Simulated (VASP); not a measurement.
# YAs (Fm-3m) in VASP: single point with PBE

Aim: the single point of YAs with PBE.

Program: VASP 6.6.1. These are calculated values, not measurements. Logs are shortened: lines on timing, memory, paths and dates and some standing lists are left out, and cuts for length are marked.

## Step 1: The structure

The structure is cubic, space group Fm-3m (No. 225). Conventional cell: a = 5.786 Å, b = 5.786 Å, c = 5.786 Å, α = 90.00°, β = 90.00°, γ = 90.00°. Y (site symmetry m-3m) is surrounded by 6 As at 2.89 Å. As (site symmetry m-3m) has 6 Y at 2.89 Å as nearest neighbours.

## Step 2: Single point, PBE

INCAR

```
SYSTEM = YAs
PREC = Accurate ; ENCUT = 520
EDIFF = 1E-7 ; ISMEAR = -1
SIGMA = 0.02 ; LREAL = .False.
LASPH = .True. ; NELM = 100
ALGO = Fast ; ISIF = 2
LWAVE = .False. ; LCHARG = .False.
GGA = PE ; NBANDS = 15
```

KPOINTS

```
regular mesh
0
Gamma
  8 8 8
  0 0 0
```

POSCAR

```
YAs
1.0
    0.0000000000      2.8930000000      2.8930000000
    2.8930000000      0.0000000000      2.8930000000
    2.8930000000      2.8930000000      0.0000000000
Y As
1 1
Direct
    0.0000000000      0.0000000000      0.0000000000
    0.5000000000      0.5000000000      0.5000000000
```

Potentials or basis: VASP PAW PBE potentials, release 64 (Y_sv, As).

Launch:

```console
cat potpaw_PBE.64/Y_sv/POTCAR potpaw_PBE.64/As/POTCAR > POTCAR
mpirun -np 1 vasp_std > vasp.out
```

OUTCAR:

```text
SYSTEM = YAs
   PREC = Accurate
   ENCUT = 520
   EDIFF = 1E-7
   ISMEAR = -1
   LREAL = .False.
   LASPH = .True.
   NELM = 100
   ISIF = 2
   GGA = PE

 ion  position               nearest neighbor table
   1  0.000  0.000  0.000-   2 2.89   2 2.89   2 2.89   2 2.89   2 2.89   2 2.89
   2  0.500  0.500  0.500-   1 2.89   1 2.89   1 2.89   1 2.89   1 2.89   1 2.89

  LATTYP: Found a face centered cubic cell.
 ALAT       =     5.7860000000

  Lattice vectors:

 A1 = (   0.0000000000,   2.8930000000,   2.8930000000)
 A2 = (   2.8930000000,   0.0000000000,   2.8930000000)
 A3 = (   2.8930000000,   2.8930000000,   0.0000000000)

Analysis of symmetry for initial positions (statically):
=====================================================================
 Subroutine PRICEL returns:
 Original cell was already a primitive cell.

 Routine SETGRP: Setting up the symmetry group for a
 face centered cubic supercell.

 Subroutine GETGRP returns: Found 48 space group operations
 (whereof 48 operations were pure point group operations)
 out of a pool of 48 trial point group operations.

The static configuration has the point symmetry O_h .

Analysis of symmetry for dynamics (positions and initial velocities):
=====================================================================
 Subroutine PRICEL returns:
 Original cell was already a primitive cell.

 Routine SETGRP: Setting up the symmetry group for a
 face centered cubic supercell.

 Subroutine GETGRP returns: Found 48 space group operations
 (whereof 48 operations were pure point group operations)
 out of a pool of 48 trial point group operations.

The dynamic configuration has the point symmetry O_h .

 Subroutine INISYM returns: Found 48 space group operations
 (whereof 48 operations are pure point group operations),
 and found     1 'primitive' translations

----------------------------------------------------------------------------------------

                                     Primitive cell

  volume of cell :      48.4256

  direct lattice vectors                    reciprocal lattice vectors
     0.000000000  2.893000000  2.893000000    -0.172830971  0.172830971  0.172830971
     2.893000000  0.000000000  2.893000000     0.172830971 -0.172830971  0.172830971
     2.893000000  2.893000000  0.000000000     0.172830971  0.172830971 -0.172830971

  length of vectors
     4.091319836  4.091319836  4.091319836     0.299352023  0.299352023  0.299352023

  position of ions in fractional coordinates (direct lattice)
     0.000000000  0.000000000  0.000000000
     0.500000000  0.500000000  0.500000000
[... 90 lines left out ...]
   EMIN   =  10.00;   EMAX   =-10.00  energy-range for DOS
   EFERMI =   0.00;   METHOD = LEGACY
   ISMEAR =    -1;   SIGMA  =   0.02  broadening in eV -4-tet -1-fermi 0-gaus
   EFERMI_NEDOS =   21; number of points for ismear=-14 and -15
   IALGO  =     68    algorithm
   IMIX   =      4    mixing-type and parameters
     AMIX     =   0.40;   BMIX     =  1.00
     AMIX_MAG =   1.60;   BMIX_MAG =  1.00
  volume/ion in A,a.u.               =      24.21       163.40
  Fermi-wavevector in a.u.,A,eV,Ry     =   1.131765  2.138726 17.427605  1.280893
  Thomas-Fermi vector in A             =   2.268465
   LORBIT       =      0    0 simple, 1 ext, 2 COOP (PROOUT), +10 PAW based schemes
   GGA     = PE    functional components
   LHFCALC =     F    Hartree Fock is set to
   AEXX    =    0.0000 exact exchange contribution
   IVDW    =     0    specifies the selected vdW correction
   LEPSILON=     F    determine dielectric tensor
   LRPA    =     F    only Hartree local field effects (RPA)
 non-spin polarized calculation
 RMM-DIIS sequential band-by-band and
  energy-cutoff  :      520.00
  volume of cell :       48.43
 maximum number of plane-waves:      1323
   NGX = 15   NGY = 15   NGZ = 15

 number of electron      15.9999999 magnetization

 Free energy of the ion-electron system (eV)
  ---------------------------------------------------
  ext. energy  EPLUGINS =         0.00000000
  ---------------------------------------------------
  free energy    TOTEN  =       -14.23130057 eV

  energy without entropy =      -14.23064432  energy(sigma->0) =      -14.23097244

 E-fermi :   3.9950     XC(G=0): -10.0438

 val. band max:        3.9949265901   @ k =   0.1250   0.1250   0.0000
 cond. band min:       4.4138535018   @ k =   0.2500   0.2500   0.0000
 fundamental gap:      0.4189269117
 Fermi energy:         3.9949924819

 k-point     1 :       0.0000    0.0000    0.0000
  band No.  band energies     occupation
      1     -38.2641      2.00000
      2     -18.2047      2.00000
      3     -18.2047      2.00000
      4     -18.2047      2.00000
      5      -6.8767      2.00000
      6       4.6181      0.00000
      7       4.6181      0.00000
      8       4.6181      0.00000
      9       5.5159      0.00000
     10       5.5159      0.00000
     11       5.5159      0.00000
     12       6.2794      0.00000
     13       6.2794      0.00000
     14       7.8612      0.00000
[... 401 lines left out ...]
      2     -18.3854      2.00000
      3     -18.2733      2.00000
      4     -18.2393      2.00000
      5      -5.5368      2.00000
      6       0.4127      2.00000
      7       1.8925      2.00000
      8       2.2577      2.00000
      9       6.9837      0.00000
     10       7.1487      0.00000
     11       8.2280      0.00000
     12       9.3662      0.00000
     13       9.8297      0.00000
     14      10.8749      0.00000
     15      13.6481      0.00000

 [... further k-points ...]

------------------------ aborting loop because EDIFF is reached ----------------------------------------

  FORCE on cell =-STRESS in cart. coord.  units (eV):
  Direction    XX          YY          ZZ          XY          YZ          ZX
  --------------------------------------------------------------------------------------
  -------------------------------------------------------------------------------------
  Total        0.4923484      0.4923484      0.4923484     -0.0000000     -0.0000000      0.0000000
  in kB       16.2895020     16.2895020     16.2895020     -0.0000000     -0.0000000      0.0000000
  external PRESSURE =      16.2895020 kB  Pullay stress =       0.0000000 kB

 VOLUME and BASIS-vectors are now :
 -----------------------------------------------------------------------------
  energy-cutoff  :      520.00
  volume of cell :       48.43
      direct lattice vectors                 reciprocal lattice vectors
     0.000000000  2.893000000  2.893000000    -0.172830971  0.172830971  0.172830971
     2.893000000  0.000000000  2.893000000     0.172830971 -0.172830971  0.172830971
     2.893000000  2.893000000  0.000000000     0.172830971  0.172830971 -0.172830971

 POSITION                                       TOTAL-FORCE (eV/Angst)
 -----------------------------------------------------------------------------------
      0.00000      0.00000      0.00000         0.000000     -0.000000     -0.000000
      2.89300      2.89300      2.89300        -0.000000      0.000000      0.000000
 -----------------------------------------------------------------------------------
    total drift:                               -0.000000      0.000000      0.000000

  FREE ENERGIE OF THE ION-ELECTRON SYSTEM (eV)
  ---------------------------------------------------
  free  energy   TOTEN  =       -14.2313005668 eV

  energy  without entropy=      -14.2306443230  energy(sigma->0) =      -14.23097244
```

stdout:

```text
POSCAR found type information on POSCAR Y As
 POSCAR found :  2 types and       2 ions
 scaLAPACK will be used
 LDA part: xc-table for (Slater+PW92), standard interpolation
 POSCAR, INCAR and KPOINTS ok, starting setup
 FFT: planning ... GRIDC
 FFT: planning ... GRID_SOFT
 FFT: planning ... GRID
 WAVECAR not read
 entering main loop
 num prob RMM:  21    -0.142313005668E+02   -0.95103E-07   -0.24259E-07   877   0.247E-03
```

It took 25 s on 1 thread of Intel Xeon 6975P-C (Granite Rapids), shared host; peak memory 0.18 GiB.

What came out:

- Free energy: -14.2313 eV
- Pressure: 1.6 GPa
- Band gap on the k mesh: none (metal or under the smearing width)

Levels at points of the mesh, in eV from the Fermi level:
| k point | band 6 | band 7 | band 8 | band 9 | band 10 | band 11 |
| --- | --- | --- | --- | --- | --- | --- |
| (0.00, 0.00, 0.00) | 0.62 | 0.62 | 0.62 | 1.52 | 1.52 | 1.52 |
| (0.50, 0.00, 0.00) | -4.23 | -1.90 | -1.90 | 3.86 | 3.86 | 3.87 |
| (0.50, 0.50, 0.00) | -2.67 | -0.60 | -0.60 | -0.33 | 3.32 | 4.37 |
